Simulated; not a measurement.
# Relativity in NiH

```
CELL_PARAMETERS angstrom
0.00000 1.83867 1.83867
1.83867 0.00000 1.83867
1.83867 1.83867 0.00000
ATOMIC_POSITIONS crystal
Ni 0.00000 0.00000 0.00000
H 0.50000 0.50000 0.50000
```

Atom numbers follow the list: Ni1, H2.

The cell is the one relaxed in the Materials Project (mp-24719), not relaxed further here; entries there can be hypothetical.

Spin polarisation is left out, and whether a magnetic state lies lower isn't shown here.

One fixed cell is solved with LDA by LAPW (all electrons) under different relativistic treatments. Pressure is positive in compression.

Sampling and basis: a Γ-centred 15×15×15 k mesh, Fermi–Dirac smearing of 0.05 eV, basis error target 0.5 meV/atom, no spin polarisation.

| setting | P (GPa) | lowest level at Γ above −25 eV, from the valence-band top or, without a gap, the Fermi level (eV) |
| --- | --- | --- |
| scalar-relativistic | -7.76 | -12.51 |
| non-relativistic | ? | ? |
| with spin–orbit coupling | -7.70 | -12.52 |

Problem. Give the missing entry: row "non-relativistic", column "lowest level at Γ above −25 eV, from the valence-band top or, without a gap, the Fermi level (eV)".

Solution. -12.26.

Problem. Fill in "P (GPa)" for the row "non-relativistic".

Solution. -4.66.

Run times: 3 timed runs behind this (inputs of 2 atoms) took 12 s to 1.7 min of wall time each, on one thread (processor not recorded). The program was a development build.
